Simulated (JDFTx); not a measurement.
# NbC (Niobocarbide) under changes of volume

One of the cells (11.158 Å³/atom); the others are scaled copies at fixed shape and fractional positions:

```
Nb C
1.0
     0.00000    2.23455    2.23455
     2.23455    0.00000    2.23455
     2.23455    2.23455    0.00000
Nb C
1 1
Direct
  0.00000 0.00000 0.00000
  0.50000 0.50000 0.50000
```

| Quantity | Value |
| --- | --- |
| Program | JDFTx 1.7.0 (patched build) |
| Functional | RPBE |
| Potentials or basis | PseudoDojo-SR-PBE-0.5-standard |
| Cutoff | 1116 eV |
| Density cutoff | 8925 eV |
| k mesh | 10 × 10 × 10 |
| Occupations | fermi-dirac, width 0.05 eV |
| Spin | no spin polarisation |

```csv
volume (Å³/atom),energy over the lowest point (meV/atom),pressure (GPa)
10.488,76.05,28.7
10.711,41.74,20.5
10.934,?,?
11.158,4.73,6.4
11.381,0.00,0.3
11.604,3.28,-5.1
11.827,13.76,-10.0
```

Question: What does the run at 10.934 Å³/atom give?

Answer: Energy over the lowest point 18.32 meV/atom; pressure 13.1 GPa.

Worked out: A Birch-Murnaghan fit of order 3 (a polynomial in V^(-2/3)) to the other rows has its minimum at 11.40 Å³/atom with B0 = V·E''(V) = 291 GPa and B' = 4.3. It gives 18.34 meV/atom at 10.934 Å³/atom, against the run's 18.32, and -dE/dV = 13.2 GPa, against 13.1.

Energies are extrapolated to zero smearing.

Caveats: the potentials were made for another functional, which shifts forces and pressure.

Run times: 7 timed runs behind this (RPBE equation of state; inputs of 2 atoms) needed 52 to 61 s of wall time each (median 59 s), on one thread of Arm Neoverse V1. Launch command: `jdftx -c 1 -i NbC.in -o NbC.out`. The hosts were shared with other jobs, which can slow a run.
